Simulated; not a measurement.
# EuGe2 (P-3m1): exact exchange against the cheap answer (a further series)

One table from this session's results is given with a row withheld; the runs are named, their logs left out.

Program: an electronic-structure code. Level of theory: DFT at several levels, plane waves, PAW. These are calculated values, not measurements.

2 further runs of the same task are left out: 2 set aside as unsound or not needed.

**The system as given**

The structure is trigonal, space group P-3m1 (No. 164). Conventional cell: a = 4.125 Å, b = 4.125 Å, c = 4.790 Å, α = 90.00°, β = 90.00°, γ = 120.00°. Eu (site symmetry -3m) is surrounded by 6 Ge at 3.07 Å. Around Ge (site symmetry 3m) lie 3 Ge at 2.56 Å.

Structure file:

```xyz
3
Lattice="4.1249 0.0000 0.0000 -2.0624 3.5722 0.0000 0.0000 0.0000 4.7899" Properties=species:S:1:pos:R:3 pbc="T T T"
Eu    0.0000    0.0000    0.0000
Ge    2.0624    1.1907    2.8592
Ge    0.0000    2.3815    1.9306
```

An earlier run on this cell at PBE+U (U_eff = 6 eV on Eu 4f) gave 3.09 GPa at 23.526 Å³/atom (6×6×6 mesh), no gap, moments in the atoms' spheres Eu 6.88 μB. The cell is compressed at this level.

All runs below keep this geometry.

Levels to run, all on a 6×6×4 mesh: PBE0 form (fraction 0.3); HSE06; r²SCAN0 form (fraction 0.15). Hardware: 4 threads of Arm Neoverse V1, shared host.

An earlier series ran PBE with U = 6 eV on Eu 4f on this mesh: volume 23.526 Å³/atom, pressure 3.07 GPa, no gap, moments in the atoms' spheres Eu 6.88 μB.

Set-up of the first run:

Contents of input.yaml:

```yaml
crystal:
  lattice:
    - [4.1248700087, 0.0, 0.0]
    - [-2.0624350044, 3.5722422148, 0.0]
    - [0.0, 0.0, 4.7898835038]
  atoms:
    - { symbol: Eu, position: [0.0, 0.0, 0.0], spin: 7.57 }
    - { symbol: Ge, position: [0.6666666667, 0.3333333333, 0.5969324851] }
    - { symbol: Ge, position: [0.3333333333, 0.6666666667, 0.4030675149] }
basis:
  ecutwfc: 420
  ecutrho_ratio: 4
kpoints:
  mp_grid: { grid: [6, 6, 4] }
hamiltonian:
  xc: { exchange: pbe, correlation: pbe, exx: { coeff: 0.3 } }
scf:
  occupations: { method: gaussian, width: 0.05 }
  n_extra_bands: 15
output:
  forces: true
  stress: true
  eigenvalues: true
  populations: true
  hubbard: { sites: [{ species: Eu, l: f }] }
  dos: { projected: true, de: 0.02 }
magnetization:
  spin_polarized: true
checkpoint:
  read: start.run
  write: ck
  compress: false
  write_wavefunctions: false
  write_every: 100000
```

start.run holds the state of a PBE+U run on this cell.

Started as:

```sh
$ dft run input.yaml --threads 4 --pin off --max-ram 6144MiB --backend cpu --events-out ev --progress --plain --runs-dir out
```

Steps of the session up to this table: PBE0 form (fraction 0.3); HSE06; r²SCAN0 form (fraction 0.15).

One of the session's tables, all rows but one given; the rest of the session is left out.

It belongs to the step «The sweep». 

| level | pressure (GPa) | largest spin moment (μB) |
| --- | --- | --- |
| PBE with U = 6 eV on Eu 4f (earlier series) | 3.1 | 6.88 |
| PBE0 form (fraction 0.3) | 1.7 | 6.91 |
| HSE06 | 1.9 | 6.89 |
| r²SCAN0 form (fraction 0.15) | ? | ? |

Estimate the missing values for r²SCAN0 form (fraction 0.15).

**Answer.** pressure (GPa): 1.1; largest spin moment (μB): 6.89. In the column «pressure (GPa)» it is the lowest.

Caveats from the session: «metal» means no gap on the mesh; bands that overlap can still move apart without opening one. Gaps are over this coarse mesh alone, and total energies of different levels can't be compared. The program warned that the SCF threshold is loose for the stress of this hybrid run. For a metal under a hybrid functional this mesh is coarse. Warnings in the runs' records: filled band counts differ across k points, stress scf threshold loose, stability check not made, stress exchange threshold loose.

Cost: 5 timed runs behind this (inputs of 3 atoms) took 3 s to 2 min of wall time each (median 76 s), on 4 threads of Arm Neoverse V1. Among them: PBE+U single point, 3 s; PBE+U fixed-volume relaxation, 47 s; HSE06 single point, 76 s. This isn't a like-for-like benchmark. The machines were shared with other jobs. The program was a development build.
